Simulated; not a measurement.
# CdNi3N (Pm-3m): reference runs

Reference runs on CdNi3N: the cell as given and a disturbed copy.

Everything below comes from runs of the program. Logs are shortened: lines on timing, memory, paths and dates and some standing lists are left out, and cuts for length are marked.

### Step 1. The crystal as given

Symmetry: Pm-3m, No. 221, cubic system. Conventional cell: a = 3.848 Å, b = 3.848 Å, c = 3.848 Å, α = 90.00°, β = 90.00°, γ = 90.00°. Cd (site symmetry m-3m) is surrounded by 12 Ni at 2.72 Å. Around Ni (site symmetry 4/mmm) lie 2 N at 1.92 Å. N (site symmetry m-3m) is surrounded by 6 Ni at 1.92 Å.

### Step 2. Single point, PBE, collinear spin, ferromagnetic start

The input, input.yaml:

```yaml
crystal:
  lattice:
    - [3.8483, 0.0, 0.0]
    - [0.0, 3.8483, 0.0]
    - [0.0, 0.0, 3.8483]
  atoms:
    - { symbol: Cd, position: [0.0, 0.0, 0.0] }
    - { symbol: Ni, position: [0.5, 0.5, 0.0], spin: 1.0 }
    - { symbol: Ni, position: [0.5, 0.0, 0.5], spin: 1.0 }
    - { symbol: Ni, position: [0.0, 0.5, 0.5], spin: 1.0 }
    - { symbol: "N", position: [0.5, 0.5, 0.5] }
hamiltonian:
  xc: pbe
  pseudopotentials: { kind: paw }
magnetization:
  spin_polarized: true
kpoints:
  mp_grid: { grid: [7, 7, 7] }
scf:
  occupations: { method: fermi_dirac, width: 0.05 }
output:
  forces: true
  stress: true
  eigenvalues: true
```

Potentials or basis: built-in PAW.

Launch:

```
> dft run input.yaml --threads 2 --pin off --max-ram 5120MiB --backend cpu --events-out ev --progress --plain --runs-dir out
```

The log of the run:

```text
Warning: RAYON_NUM_THREADS=2 ignored (pool sized by the plan → 2); use --threads N
Engine: dft, aarch64-unknown-linux-gnu
Pseudopotentials: kind: paw
Pseudopotential: Cd, paw, valence charge 20, recommended cutoff 420 eV (normal), Cd.paw
Pseudopotential: Ni, paw, valence charge 18, recommended cutoff 420 eV (normal), Ni.paw
Pseudopotential: N, paw, valence charge 5, recommended cutoff 420 eV (normal), N.paw
Functional definition: PBE
  parameter kappa = 0.804
  parameter beta = 0.06672455060314922
  exchange = pbe_x(kappa = kappa, mu = beta*pi^2/3)
  correlation = pbe_c(beta = beta)
Crystal: 5 atoms, lattice volume = 56.991 Å³
Basis set: ecut = 420 eV, 1141 PW (Γ), exchange–correlation on 54×54×54 points (8 copies of the dense FFT grid, shifted against one another)
Bands: 50, of which v1, the nominal top of the filled ones, is band 40 counted from 1 (39 counted from 0)
Symmetry: 48 space group operations
Space group: Pm-3m (ITA 221), of the structure as read, at distance tolerance 3.8e-5 Å
Magnetic group: BNS 221.92 (UNI 1594), of the structure as read, at distance tolerance 3.8e-5 Å
k-points: 20 of 343
Non-local potential: Cd, projectors of the file, l = 0: 3, l = 1: 2, l = 2: 2, l = 3: 1
Non-local potential: Ni, projectors of the file, l = 0: 3, l = 1: 2, l = 2: 3, l = 3: 1
Non-local potential: N, projectors of the file, l = 0: 2, l = 1: 2, l = 2: 1
PAW form: soft (Blöchl's): semilocal exchange-correlation on the pseudo side does not see the compensation charge
PAW one-centre angular grid: Cd, 590 points (default); XC on 64 Gauss nodes
PAW one-centre angular grid: Ni, 590 points (default); XC on 64 Gauss nodes
PAW one-centre angular grid: N, 110 points (default); XC on 64 Gauss nodes
Initial density: superposition of atomic densities (chi_scale 0.1, normalization cell, long waves kept (reshape's long-wave potential 0.02 eV rms))
Starting moments: Σ|m| = 3 μB on 3 of 5 sites
Initial wavefunctions: pseudopotential atomic-orbital guess
Functional: x = pbe(κ = 0.804, μ = 0.2195149727645171), c = pbe(β = 0.06672455060314922)
iter 1 solved again at ethr=1.80e-3 eV; its pass at ethr=3.10e-3 eV (dr2=1.42e0 eV) is discarded
SCF iter   1: F=—  HF=-26153.249548 eV  |F-HF|=—  |Δ(HF+E_count)|=         —  Δρ=8.44e-2 (↑8.44e-2 ↓6.86e-2)  dr2=1.42e0  dr2_m=2.33e0  M=0.972 μB ∫|m|=1.113 μB  β_m=0.30  ethr=1.80e-3  ⟨swp⟩=1.3  Hψ=8803  notcnv=0
Mixer restart at iter 1: flushing history
preconditioner: auto → Kerker (q_TF=auto, 2.881 Å⁻¹)  [metal: Δε(μ)=0.023 eV  Ē_g=10.841 eV  σ=0.050 eV  W_gap=0.12  n_scr=26 (ndim 8)  ℏωp=33.7 eV  f_vac=0.000  D(μ)=4.80/eV (n_scr^D=56)]
spin=Collinear: Kerker preconditioning applied to the charge; magnetization (m = ρ↑ − ρ↓) channel mixes plain (no charge-response kernel on spin).
SCF iter   2: F=—  HF=-26154.112482 eV  |F-HF|=—  |Δ(HF+E_count)|=   8.63e-1  Δρ=7.73e-2 (↑4.96e-2 ↓7.73e-2)  dr2=8.05e-1  dr2_m=1.74e0  M=0.719 μB ∫|m|=0.828 μB  β_m=0.65  ethr=1.80e-3  ⟨swp⟩=2.0  Hψ=2394  notcnv=0
SCF iter   3: F=—  HF=-26157.040259 eV  |F-HF|=—  |Δ(HF+E_count)|=    2.93e0  Δρ=4.67e-2 (↑2.78e-2 ↓4.67e-2)  dr2=2.72e-1  dr2_m=6.77e-1  M=0.319 μB ∫|m|=0.402 μB  β_m=0.82  ethr=1.02e-3  ⟨swp⟩=3.7  Hψ=4175  notcnv=0  defer=122
SCF iter   4: F=—  HF=-26158.037306 eV  |F-HF|=—  |Δ(HF+E_count)|=   9.97e-1  Δρ=3.74e-2 (↑1.61e-2 ↓3.74e-2)  dr2=1.00e0  dr2_m=7.24e-2  M=0.067 μB ∫|m|=0.099 μB  β_m=0.75  ethr=3.44e-4  ⟨swp⟩=2.5  Hψ=3581  notcnv=0  defer=142
SCF iter   5: F=—  HF=-26157.920496 eV  |F-HF|=—  |Δ(HF+E_count)|=   1.17e-1  Δρ=1.99e-3 (↑1.99e-3 ↓1.94e-3)  dr2=7.90e-3  dr2_m=5.04e-4  M=0.014 μB ∫|m|=0.025 μB  β_m=0.82  ethr=3.44e-4  ⟨swp⟩=3.0  Hψ=4137  notcnv=0  defer=142
SCF iter   6: F=—  HF=-26157.920371 eV  |F-HF|=—  |Δ(HF+E_count)|=   1.25e-4  Δρ=2.37e-3 (↑2.37e-3 ↓1.64e-3)  dr2=4.33e-3  dr2_m=1.18e-4  M=0.008 μB ∫|m|=0.014 μB  β_m=0.91  ethr=1.00e-5  ⟨swp⟩=2.3  Hψ=3291  notcnv=0  defer=142
SCF iter   7: F=—  HF=-26157.919715 eV  |F-HF|=—  |Δ(HF+E_count)|=   6.57e-4  Δρ=6.81e-4 (↑6.81e-4 ↓4.40e-4)  dr2=3.53e-4  dr2_m=1.49e-5  M=0.003 μB ∫|m|=0.004 μB  β_m=0.92  ethr=5.48e-6  ⟨swp⟩=1.7  Hψ=2482  notcnv=0  defer=142
SCF iter   8: F=—  HF=-26157.919586 eV  |F-HF|=—  |Δ(HF+E_count)|=   1.29e-4  Δρ=1.80e-4 (↑1.03e-4 ↓1.80e-4)  dr2=7.18e-5  dr2_m=1.54e-6  M=0.001 μB ∫|m|=0.001 μB  β_m=0.95  ethr=4.47e-7  ⟨swp⟩=2.4  Hψ=3482  notcnv=0  defer=142
SCF iter   9: F=—  HF=-26157.919375 eV  |F-HF|=—  |Δ(HF+E_count)|=   2.11e-4  Δρ=1.06e-4 (↑5.65e-5 ↓1.06e-4)  dr2=9.83e-6  dr2_m=1.59e-6  M=0.001 μB ∫|m|=0.001 μB  β_m=0.88  ethr=9.09e-8  ⟨swp⟩=1.6  Hψ=2048  notcnv=0  defer=142
SCF iter  10: F=—  HF=-26157.919373 eV  |F-HF|=—  |Δ(HF+E_count)|=   2.43e-6  Δρ=2.88e-5 (↑2.23e-5 ↓2.88e-5)  dr2=3.25e-7  dr2_m=2.79e-7  M=0.000 μB ∫|m|=0.000 μB  β_m=0.94  ethr=1.24e-8  ⟨swp⟩=2.0  Hψ=2595  notcnv=0  defer=142
SCF iter  11: F=—  HF=-26157.919373 eV  |F-HF|=—  |Δ(HF+E_count)|=   5.10e-8  Δρ=9.71e-6 (↑9.21e-6 ↓9.71e-6)  dr2=1.71e-7  dr2_m=9.12e-11  M=-0.000 μB ∫|m|=0.000 μB  β_m=0.97  ethr=4.11e-10  ⟨swp⟩=2.0  Hψ=2775  notcnv=0  defer=142
SCF iter  12: F=—  HF=-26157.919373 eV  |F-HF|=—  |Δ(HF+E_count)|=   6.48e-9  Δρ=3.51e-6 (↑2.96e-6 ↓3.51e-6)  dr2=1.90e-8  dr2_m=4.86e-11  M=-0.000 μB ∫|m|=0.000 μB  β_m=0.99  ethr=2.17e-10  ⟨swp⟩=2.0  Hψ=2330  notcnv=0  defer=142
SCF iter  13: F=-26157.919373 eV  HF=-26157.919373 eV  |F-HF|=2.16e-9  |Δ(HF+E_count)|=   2.13e-9  Δρ=1.29e-6 (↑1.29e-6 ↓1.28e-6)  dr2=2.50e-9  dr2_m=2.03e-13  M=-0.000 μB ∫|m|=0.000 μB  ethr=2.40e-11  ⟨swp⟩=7.5  Hψ=7735  notcnv=0
SCF 1 converged in 13 iterations: F = -26157.919373 eV  dr2 = 2.50e-9
WARN: the starting moments were not kept: the SCF closed with an absolute magnetisation of 7.2e-7 μB, where they sum to 3 μB in size (3 sites). That is at most 0.1 of that sum. Measured as dr2_m measures the in/out step, that magnetisation stands 2.3e-13 eV from none, at or under the dr2_threshold of 1.0e-7 eV: it is no larger than a step whose dr2_m would equal this threshold. The system may hold no moment; this SCF shows only that its start led to no more than that. To try another start: raise the starting moments (crystal.atoms[].spin, magnetization.per_species, magnetization.initial_magnetization, or on a non-collinear deck that types none of these the spinor_matrix: blocks that start its atoms; where the total moment is fixed, keep their sum and leave initial_magnetization as it is; typed ones take the place of any that the run laid by itself, positive ones on a crystal's lanthanoids without a Hubbard term where scf.initial_density.shell_occupations: [] is typed) or, if the notice of its spin-set hold's release reads "site moments contracting" or "site moments show no strong build", lengthen the hold (scf.mixing.spin_hold: { on: { confirm: 4 } }). Each may lead to a state that holds a moment. A second SCF, from the converged charge density, with the starting moments and any scf.initial_density.shell_occupations laid on it anew, would have followed, and was not run: the deck does not ask for one (magnetization.retry_lost_moments is false, the default). To let it run, set magnetization.retry_lost_moments: true and run the deck again, where that key's refused combinations let it; where memory then withholds it, that run's warning says so.
SCF converged after 13 iterations
Magnetization: -0.0000 μB (39.5000 up, 39.5000 down)
Absolute magnetization: 0.0000 μB (∫|ρ↑−ρ↓|, with the PAW one-centre terms)
Spin contamination: 0.0000 ħ² per cell (⟨S²⟩ above its minimum at these occupations)
Per-site moments (μB) at R_I (Å): [(8.722422636347505e-9, 1.122478098241579), (-1.2774076664072466e-7, 0.7937118750000001), (-1.277407664265546e-7, 0.7937118750000001), (-1.277407663062028e-7, 0.7937118750000001), (-2.0181636012859558e-7, 0.7937118750000001)]
Free energy (F): -26157.919373 eV
Harris-Foulkes:  -26157.919373 eV  (|F-HF|=2.16e-9)
Internal energy: -26157.894020 eV  (E = F + TS)
E sigma→0 (E₀):  -26157.906697 eV
Entropy (-TS):   -0.025352 eV (-5.070 meV/atom)
Fermi energy:    17.419279 eV
--- Per-component energies (eV) ---
  E_band       = -1187.161789
  E_kinetic    = 1486.329401
  E_local      = -13622.623095  (includes V_loc(G=0)·N_el)
  E_nonlocal   = 2000.648151
  E_hartree    = 5865.180037
  E_xc         = -490.974962
  E_vxc        = -625.977945  (∫ρ·V_xc dr)
  E_paw        = -9111.006295  (= ΣΔE_a)
  E_vpaw       = -2155.893437  (= ΣTr[D̂ρ^β])
  E_aug_tail   = 0.001850  (compensation charges beyond the density's cutoff)
  E_ewald      = -12285.449108
  E_smearing   = -0.025352  (= −TS)
  E_closure    = -0.000000  (closes the sum)
  Σ components = -26157.919373   (vs F -26157.919373, Δ=0.00e0)
--- Forces (eV/Å), atoms counted from 1 ---
  atom   1  Cd    -0.00000000     0.00000000     0.00000000
  atom   2  Ni     0.00000000     0.00000000     0.00000000
  atom   3  Ni     0.00000000    -0.00000000     0.00000000
  atom   4  Ni     0.00000000    -0.00000000    -0.00000000
  atom   5  N      0.00000000    -0.00000000     0.00000000
  max |Σ_I F_I| component: 1.38e-28 eV/Å
--- Stress (GPa, compression-positive) ---
        1.240810       0.000000       0.000000
        0.000000       1.240810       0.000000
        0.000000       0.000000       1.240810
  P = ⅓ Tr σ = 1.2408 GPa (12.408 kbar)
--- Band table (eV; the first three rows and the last of 40) ---
  k-point 0 ↑: bands = ["-85.6744", "-85.6639", "-85.6639", "-85.2276", "-46.4965", "-46.4965", "-46.4965", "-46.2849", "-46.2849", "-46.2849", "-45.8831", "-45.8831", "-45.8831", "-45.8815", "-45.8815", "-45.8815", "0.5004", "8.4112", "8.4112", "8.6892", "8.6892", "8.6892", "9.8893", "12.4701", "12.4701", "12.4701", "14.4759", "14.4759", "14.4759", "15.1414", "15.1414", "15.9296", "15.9296", "16.3763", "16.3763", "16.3763", "16.7931", "16.7931", "16.7931", "17.0178", "18.7078", "21.2505", "21.2505", "21.2505", "23.3154", "23.3154", "28.2145", "28.2145", "28.2145", "28.5107"]
  k-point 1 ↑: bands = ["-85.6739", "-85.6644", "-85.6639", "-85.2276", "-46.4963", "-46.4963", "-46.4962", "-46.2845", "-46.2845", "-46.2843", "-45.8843", "-45.8833", "-45.8833", "-45.8818", "-45.8818", "-45.8815", "0.5779", "8.4322", "8.4598", "8.6783", "8.6783", "8.6974", "9.9404", "12.0757", "12.4142", "12.4142", "14.4748", "14.5557", "14.5557", "15.0147", "15.2183", "15.9241", "16.0295", "16.2936", "16.2936", "16.3581", "16.7933", "16.8041", "16.8041", "16.9496", "18.8518", "20.3558", "21.5022", "21.5022", "23.3733", "24.4246", "27.4363", "27.8150", "27.8150", "29.2012"]
  k-point 2 ↑: bands = ["-85.6727", "-85.6656", "-85.6639", "-85.2276", "-46.4958", "-46.4958", "-46.4957", "-46.2837", "-46.2837", "-46.2827", "-45.8872", "-45.8840", "-45.8840", "-45.8825", "-45.8825", "-45.8817", "0.7625", "8.4799", "8.5238", "8.6535", "8.6535", "8.7160", "9.9122", "11.7587", "12.3094", "12.3094", "14.4521", "14.4723", "14.6804", "14.6804", "15.4301", "15.9085", "15.9448", "16.1628", "16.1628", "16.3173", "16.7596", "16.7936", "16.8406", "16.8406", "19.0681", "19.6271", "22.0705", "22.0705", "23.5640", "26.0987", "26.1363", "27.0490", "27.0490", "30.7562"]
  k-point 19 ↓: bands = ["-85.6677", "-85.6672", "-85.6672", "-85.2277", "-46.5468", "-46.4690", "-46.4690", "-46.2880", "-46.2880", "-46.2872", "-45.9025", "-45.9013", "-45.9013", "-45.8631", "-45.8631", "-45.8629", "1.7447", "8.2154", "8.2154", "8.2719", "8.9490", "8.9490", "10.2698", "10.3502", "10.3502", "12.8718", "15.0274", "15.3333", "15.3333", "15.4559", "15.4559", "15.5293", "15.7778", "15.7778", "15.9537", "16.5736", "16.5736", "16.8329", "17.1301", "17.1301", "18.5332", "18.5332", "18.7708", "20.9094", "24.7328", "25.3934", "25.3934", "27.7931", "33.6900", "33.6900"]
```

It took 6.1 s on 2 threads of Arm Neoverse V2, shared host; peak memory 0.43 GiB.

Results:

```
Free energy            : -26157.9194 eV
Pressure               : 1.2 GPa
Band gap on the k mesh : none (metal or under the smearing width)
Net moment             : 0.00 μB per cell
Absolute moment        : 0.00 μB per cell
```

Caveat: the starting moments weren't kept.

### Step 3. Single point, PBE, collinear spin, ferromagnetic start (atoms moved at random, drawn with an rms of 0.05 Å)

The input, input.yaml:

```yaml
crystal:
  lattice:
    - [3.8483, 0.0, 0.0]
    - [0.0, 3.8483, 0.0]
    - [0.0, 0.0, 3.8483]
  atoms:
    - { symbol: Cd, position: [-0.008808, 0.006361, 0.008559] }
    - { symbol: Ni, position: [0.5012, 0.509118, 0.004786], spin: 1.0 }
    - { symbol: Ni, position: [0.511081, -0.013016, 0.49013], spin: 1.0 }
    - { symbol: Ni, position: [-0.006627, 0.498026, 0.507416], spin: 1.0 }
    - { symbol: "N", position: [0.507273, 0.502728, 0.500981] }
hamiltonian:
  xc: pbe
  pseudopotentials: { kind: paw }
magnetization:
  spin_polarized: true
kpoints:
  mp_grid: { grid: [7, 7, 7] }
scf:
  occupations: { method: fermi_dirac, width: 0.05 }
output:
  forces: true
  stress: true
  eigenvalues: true
```

Potentials or basis: built-in PAW.

Launch:

```
> dft run input.yaml --threads 2 --pin off --max-ram 5120MiB --backend cpu --events-out ev --progress --plain --runs-dir out
```

The log of the run:

```text
Warning: RAYON_NUM_THREADS=2 ignored (pool sized by the plan → 2); use --threads N
[... 2 set-up lines as earlier in the session ...]
[... 89 lines left out ...]
  k-point 1 ↑: bands = ["-85.6818", "-85.6725", "-85.6674", "-85.2267", "-46.5135", "-46.5095", "-46.4976", "-46.2857", "-46.2836", "-46.2829", "-45.8925", "-45.8910", "-45.8890", "-45.8871", "-45.8840", "-45.8820", "0.5555", "8.4308", "8.4569", "8.6728", "8.6765", "8.6968", "9.9318", "12.0324", "12.3792", "12.3915", "14.4797", "14.5510", "14.5673", "15.0116", "15.2148", "15.9010", "16.0210", "16.2678", "16.2889", "16.3694", "16.7608", "16.8017", "16.8234", "16.9465", "18.8387", "20.3727", "21.5246", "21.5363", "23.3667", "24.4166", "27.4461", "27.8307", "27.8410", "29.1746"]
  k-point 2 ↑: bands = ["-85.6809", "-85.6725", "-85.6682", "-85.2268", "-46.5146", "-46.5090", "-46.4956", "-46.2846", "-46.2827", "-46.2817", "-45.8956", "-45.8923", "-45.8900", "-45.8886", "-45.8828", "-45.8818", "0.7393", "8.4785", "8.5203", "8.6489", "8.6516", "8.7144", "9.8993", "11.7303", "12.2743", "12.2890", "14.4294", "14.4854", "14.6802", "14.6921", "15.4246", "15.8749", "15.9275", "16.1363", "16.1603", "16.3306", "16.7311", "16.7700", "16.8523", "16.8957", "19.0555", "19.6448", "22.0751", "22.0854", "23.5587", "26.0577", "26.1744", "27.0630", "27.0739", "30.7229"]
  k-point 171 ↓: bands = ["-85.6788", "-85.6746", "-85.6681", "-85.2268", "-46.5276", "-46.5007", "-46.4895", "-46.2844", "-46.2819", "-46.2814", "-45.9037", "-45.8954", "-45.8943", "-45.8844", "-45.8814", "-45.8761", "1.0435", "8.5531", "8.5828", "8.6057", "8.6651", "8.7445", "9.7898", "11.3528", "11.6902", "12.5095", "13.6661", "14.6642", "14.8027", "14.8381", "15.5121", "15.7054", "15.7971", "15.9012", "16.2411", "16.3751", "16.4176", "16.6861", "16.9473", "17.4027", "19.3772", "19.6659", "20.7953", "22.9239", "23.9699", "24.8495", "26.9810", "27.9020", "28.1423", "29.2210"]
```

Wall time 90 s (2 threads of Arm Neoverse V2, shared host); peak memory 0.87 GiB.

Results:

* Free energy: -26157.8452 eV
* Pressure: 2.1 GPa
* Largest force: 0.966 eV/Å
* Band gap on the k mesh: none (metal or under the smearing width)
* Net moment: 0.00 μB per cell
* Absolute moment: 0.00 μB per cell

Forces in eV/Å, atoms in the order of the input:
```
Cd   0.465 -0.049 -0.293
Ni  -0.183 -0.244 -0.236
Ni  -0.428  0.765  0.407
Ni   0.675  0.028 -0.019
N   -0.529 -0.500  0.141
```

Caveat: the starting moments weren't kept.
